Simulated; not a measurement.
Sr2HN (R-3m) from a database structure was relaxed with 5 functionals, cell and atoms free, the symmetry of the start kept (meshes: PBE 8×8×8, r2SCAN 8×8×8, PBEsol 8×8×8, LDA 8×8×8, HSE06 6×6×6). Calculated for a static, non-magnetic cell.

The PBE result:
```cif
data_structure
_symmetry_space_group_name_H-M 'R-3m:H'
_symmetry_Int_Tables_number 166
_cell_length_a 3.8186
_cell_length_b 3.8186
_cell_length_c 19.0363
_cell_angle_alpha 90.000
_cell_angle_beta 90.000
_cell_angle_gamma 120.000
_cell_volume 240.40
loop_
_atom_site_label
_atom_site_type_symbol
_atom_site_symmetry_multiplicity
_atom_site_Wyckoff_symbol
_atom_site_fract_x
_atom_site_fract_y
_atom_site_fract_z
_atom_site_occupancy
Sr1 Sr 6 c 0.66667 0.33333 0.09487 1
H1 H 3 a 0.00000 0.00000 0.00000 1
N1 N 3 b 0.33333 0.66667 0.16667 1
```

The symmetry is R-3m (No. 166, trigonal); conventional cell a = 3.819 Å, c = 19.036 Å, 20.03 Å³ an atom. Sr has 3 N at 2.59 Å and 3 H at 2.85 Å; H has 6 Sr at 2.85 Å; N has 6 Sr at 2.59 Å.

Problem. How does the cell change with PBEsol?

Solution. a = 3.766 Å, c = 18.729 Å; the volume differs by -4.3 % from PBE's. Sr is surrounded by 3 N at 2.56 Å and 3 H at 2.80 Å; H is surrounded by 6 Sr at 2.80 Å; N is surrounded by 6 Sr at 2.56 Å.

Problem. What lattice does r2SCAN give?

Solution. a = 3.806 Å, c = 18.934 Å; the volume differs by -1.2 % from PBE's. Sr is surrounded by 3 N at 2.58 Å and 3 H at 2.84 Å; H is surrounded by 6 Sr at 2.84 Å; N is surrounded by 6 Sr at 2.58 Å.

Problem. Held at the r2SCAN cell, what mean stress do LDA and PBE find, and does its sign point to their own minimum?

Solution. Yes. LDA -3.45 GPa, and its relaxed volume is -6.7 % from r2SCAN's; PBE +0.68 GPa, and its relaxed volume is +1.2 % from r2SCAN's. Compression counts positive, so a positive stress asks for a larger cell.

Wall time of the runs with 4 atoms in the input: LDA single point, 3.4 s; PBE band structure, 4.8 s; PBE relaxation, 15 s; LDA relaxation, 19 s; PBEsol relaxation, 21 s; r2SCAN relaxation, 29 s; HSE06 relaxation, 4.8 min. They ran on 2 threads of Arm Neoverse V1. Launch command: `dft run input.yaml --threads 2 --pin off --max-ram 2211MiB --backend cpu --events-out ev --progress --plain --runs-dir out`. The times give a sense of scale, and aren't a controlled comparison. The hosts were shared, so the times are rough. The program was a development build.
